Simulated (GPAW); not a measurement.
# CuO (Cc) in GPAW: reference runs

Reference runs on CuO: the cell as given.

All numbers are computed with GPAW 26.7.0; they aren't measurements. Logs are shortened: lines on timing, memory, paths and dates and some standing lists are left out, and cuts for length are marked. The log counts tension as positive stress, the text compression.

### 1 The crystal as given

It takes space group Cc (No. 9, monoclinic). Conventional cell: a = 4.689 Å, b = 3.427 Å, c = 5.132 Å, α = 90.00°, β = 99.65°, γ = 90.00°. Cu (site symmetry 1) has 4 O at 1.91 to 2.02 Å as nearest neighbours. O (site symmetry 1) is surrounded by 4 Cu at 1.91 to 2.02 Å.

### 2 Single point, PBE

File run.py:

```python
from ase import Atoms
from ase.dft.bandgap import bandgap
from ase.io import write
from ase.units import GPa
from gpaw import GPAW, PW

atoms = Atoms(['Cu', 'Cu', 'O', 'O'],
              cell=[[2.34464976, -1.71339982, 0.0],
                    [2.34464976, 1.71339982, 0.0],
                    [-0.86054991, 0.0, 5.05943948]],
              scaled_positions=[[0.0032, 0.4968, 0.0],
                                [0.4968, 0.0032, 0.5],
                                [0.5714, 0.4056, 0.2537],
                                [0.4056, 0.5714, 0.7537]],
              pbc=True)

calc = GPAW(mode=PW(800),
            xc='PBE',
            kpts={'size': (10, 10, 5), 'gamma': True},
            occupations={'name': 'fermi-dirac', 'width': 0.05},
            nbands=33,
            convergence={'density': 1e-05, 'energy': 1e-05},
            maxiter=150,
            txt='gpaw.txt')
atoms.calc = calc
energy = atoms.get_potential_energy()
forces = atoms.get_forces()
stress = atoms.get_stress()
calc.write('gs.gpw')
write('result.traj', atoms)
print(f'Energy: {energy:.6f} eV')
print('Forces (eV/A):')
print(forces.round(4))
print('Stress (GPa):', (stress / GPa).round(3))
print('Fermi level:', round(calc.get_fermi_level(), 4), 'eV')
print(f'Gap: {bandgap(calc)[0]:.4f} eV, direct: {bandgap(calc, direct=True)[0]:.4f} eV')
```

Potentials or basis: GPAW PAW data sets (gpaw-data 1.2.1), pw.

On the command line:

```sh
$ OMP_NUM_THREADS=1 python run.py
```

gpaw.txt:

```text
__  _  _
 | _ |_)|_||  |
 |__||  | ||/\| - 26.7.0

Input parameters:
  mode=PW(ecut=800.0),
  convergence={'density': 1e-05, 'energy': 1e-05},
  kpts=MonkhorstPack(size=(10, 10, 5), gamma=True),
  maxiter=150,
  nbands=33,
  occupations=Occupations(name='fermi-dirac', width=0.05),
  xc=XC(name='PBE')

Diagonalizing LCAO Hamiltonian
Converting LCAO to pw mode

          O

       Cu
          O
         Cu

Atoms  # Å, Bohr magnetons
|   | symbol |        x |         y |        z |    initial magnetic moments |
|---|--------|----------|-----------|----------|-----------------------------|
| 0 |     Cu | 1.172325 |  0.845734 | 0.000000 | ( 0.0000,  0.0000,  0.0000) |
| 1 |     Cu | 0.742050 | -0.845734 | 2.529720 | ( 0.0000,  0.0000,  0.0000) |
| 2 |      O | 2.072401 | -0.284082 | 1.283580 | ( 0.0000,  0.0000,  0.0000) |
| 3 |      O | 1.642126 |  0.284082 | 3.813300 | ( 0.0000,  0.0000,  0.0000) |

Unit cell  # Å
| periodic |         x |         y |        z |  lengths |    angles |
|----------|-----------|-----------|----------|----------|-----------|
|      yes |  2.344650 | -1.713400 | 0.000000 | 2.903984 | 97.780775 |
|      yes |  2.344650 |  1.713400 | 0.000000 | 2.903984 | 97.780775 |
|      yes | -0.860550 |  0.000000 | 5.059439 | 5.132102 | 72.316432 |

Number of symmetries: 1
Symmetry operations  # r_c * U_cc + t_c -> r_c
|   | kind |            matrix            |
|---|------|------------------------------|
| 0 |  E   |  1, 0, 0,  0, 1, 0,  0, 0, 1 |

BZ-sampling:
  Number of BZ points: 500
  Number of IBZ points: 252

  Monkhorst-Pack size: [10, 10, 5]
  Monkhorst-Pack shift: [0.05, 0.05, 0.0]

K-points  # in reciprocal-cell coordinates
|     |                                coordinates |     weight |
|-----|--------------------------------------------|------------|
|   0 | (  0.00000000,   0.00000000,   0.00000000) | 0.00200000 |
|   1 | (  0.00000000,   0.00000000,   0.20000000) | 0.00400000 |
|   2 | (  0.00000000,   0.00000000,   0.40000000) | 0.00400000 |
|   3 | (  0.00000000,   0.10000000,  -0.40000000) | 0.00400000 |
|   4 | (  0.00000000,   0.10000000,  -0.20000000) | 0.00400000 |
|   5 | (  0.00000000,   0.10000000,   0.00000000) | 0.00400000 |
|   6 | (  0.00000000,   0.10000000,   0.20000000) | 0.00400000 |
|   7 | (  0.00000000,   0.10000000,   0.40000000) | 0.00400000 |
|   8 | (  0.00000000,   0.20000000,  -0.40000000) | 0.00400000 |
|   9 | (  0.00000000,   0.20000000,  -0.20000000) | 0.00400000 |
| ... |                                            |            |
| 251 | (  0.50000000,   0.50000000,   0.40000000) | 0.00400000 |

Plane wave coefficients: 2104
Cutoff: 800.0 eV

Spin-components: 1 (collinear spins)
Bands:           33
Projectors:      22
Spin-degeneracy: 2
Datatype:        complex128

Parallelization:
  kpt:    1
  domain: 1
  band:   1

Density:
  Valence electrons: 34.0
  Components: 1
  Grid points: [20 20 35]
  Charge: 0.0  # |e|

Potential:
  Grid points: [20 20 35]

species:
  Cu:
    name:    Copper
    Z:       29.0
    valence: 11
    core:    18
    charge:  0.0  # [|e|]
    compensation charges:
      type: gauss
      rc: 0.33  # [Å]
      lmax: 2
    cutoffs:
      filter: 2.06  # [Å]
      core: 2.43  # [Å]
    projectors
    | kind |    occ | energy [eV] | rcut [Å] |
    |------|--------|-------------|----------|
    |   4s |  1.000 |      -4.609 |    1.164 |
    |   4p |  0.000 |      -0.698 |    1.164 |
    |   3d | 10.000 |      -5.039 |    1.058 |
    |    s |        |      22.603 |    1.164 |
    |    p |        |      26.513 |    1.164 |
    |    d |        |      22.172 |    1.058 |

    Using partial waves for Cu as LCAO basis

  O:
    name:    Oxygen
    Z:       8.0
    valence: 6
    core:    2
    charge:  0.0  # [|e|]
    compensation charges:
      type: gauss
      rc: 0.21  # [Å]
      lmax: 2
    cutoffs:
      filter: 1.17  # [Å]
      core: 0.83  # [Å]
    projectors
    | kind |    occ | energy [eV] | rcut [Å] |
    |------|--------|-------------|----------|
    |   2s |  2.000 |     -23.961 |    0.688 |
    |   2p |  4.000 |      -9.029 |    0.598 |
    |    s |        |       3.251 |    0.688 |
    |    p |        |      18.182 |    0.598 |
    |    d |        |       0.000 |    0.619 |

    Using partial waves for O as LCAO basis

Reference energy: -94124.608285  # eV

eigensolver:
  PPCG
  Converge bands: occupied
  niter=2

density mixing:
  MSR1-Mixer
  Pratt-step length: 0.05
  Maximum mixing coefficient: 0.75
  Old densities: 10
  SVD Regularization: 0.005
  Good broyden scale: 1.0
  Trust region scale: 1.0
  Backstep threshold: 4.0
  History deletion threshold: 6.0
  Fourier metric: weight=20.0, sigma=0.015

occupation numbers:
  Fermi-Dirac:
    width: 0.0500  # eV

poisson solver:
  ecut: 6400.0  # eV

xc functional:
  name: PBE with 2 nearest neighbor stencil

convergence criteria:
[... 6 lines left out ...]
|iter     | |      energy | eigst |  dens |
|---------|-|-------------|-------|-------|
|iter:   1| |  -25.839161 | +0.20 |       |
|iter:   2| |  -23.333874 | -1.82 | -0.89 |
|iter:   3| |  -19.833263 | -1.20 | -0.98 |
|iter:   4| |  -19.785026 | -3.32 | -1.59 |
|iter:   5| |  -19.987042 | -2.73 | -1.74 |
|iter:   6| |  -19.752338 | -2.90 | -1.52 |
|iter:   7| |  -19.748872 | -3.65 | -2.39 |
|iter:   8| |  -19.748726 | -5.26 | -2.81 |
|iter:   9| |  -19.748754c| -5.71 | -3.19 |
|iter:  10| |  -19.748739c| -6.18 | -3.49 |
|iter:  11| |  -19.748737c| -6.90 | -3.82 |
|iter:  12| |  -19.748736c| -7.48c| -4.44 |
|iter:  13| |  -19.748736c| -7.89c| -4.92 |
|iter:  14| |  -19.748736c| -8.73c| -5.51c|

Converged in 14 steps
Energy contributions relative to reference atoms: (reference = -94124.608285)

Energy contributions:
  Kinetic:           2.223137
  Coulomb:          -7.467842
  Zero:              0.628562
  External:          0.000000
  Xc:              -15.123048
  Entropy:          -0.019090
  Spinorbit:         0.000000
  ----------------------------
  Free energy:     -19.758281
  Extrapolated:    -19.748736

dipole moment: (-8.228526, 0.000000, -10.968199)  # |e|*Ang

Fermi level: 6.502
Eigenvalues  # (at kpt = [0.000, 0.000, 0.000])
| band index |      eig [eV] | occ [0-2] |
|------------|---------------|-----------|
|          0 |       -13.395 |     2.000 |
|        ... |               |           |
|          8 |         3.456 |     2.000 |
|          9 |         3.744 |     2.000 |
|         10 |         3.832 |     2.000 |
|         11 |         3.979 |     2.000 |
|         12 |         4.184 |     2.000 |
|         13 |         4.282 |     2.000 |
|         14 |         4.366 |     2.000 |
|         15 |         4.846 |     2.000 |
|         16 |         6.715 |     0.028 |
|         17 |         7.422 |     0.000 |
|         18 |         8.211 |     0.000 |
|         19 |        12.547 |     0.000 |
|         20 |        14.650 |     0.000 |
|         21 |        19.855 |     0.000 |
|         22 |        22.155 |     0.000 |
|         23 |        22.919 |     0.000 |
|        ... |               |           |
|         32 |        30.167 |     0.000 |

No gap
No difference between direct/indirect transitions

Forces  # eV/Ang
|        x |        y |        z |
|----------|----------|----------|
| -0.69206 |  0.39085 |  0.27125 |  # Cu   0
| -0.69206 | -0.39085 |  0.27123 |  # Cu   1
|  0.69198 |  0.22415 | -0.27109 |  # O    2
|  0.69198 | -0.22415 | -0.27129 |  # O    3

Stress tensor  # eV/Ang^3
|         x |         y |         z |
|-----------|-----------|-----------|
| -0.049722 |  0.000000 |  0.013914 |
|  0.000000 | -0.049100 |  0.000000 |
|  0.013914 |  0.000000 | -0.048592 |

# Writing to gs.gpw (mode='')
```

Wall time 6.4 min (1 thread of Arm Neoverse V1, shared host); peak memory 0.55 GiB.

Results:

- Free energy: -19.7583 eV
- Pressure: 7.9 GPa
- Largest force: 0.840 eV/Å
- Band gap on the k mesh: none (metal or under the smearing width)

Forces in eV/Å, atoms in the order of the input:
```
Cu  -0.692  0.391  0.271
Cu  -0.692 -0.391  0.271
O    0.692  0.224 -0.271
O    0.692 -0.224 -0.271
```

Caveat: with this Cu data set, volumes or pressures lay over 1.5 % or 2 GPa off other programs in two to four cells of ten; the run has no spin polarisation; semilocal functionals often make such compounds metallic where correlation or magnetic order opens a gap, which also shifts bond lengths.
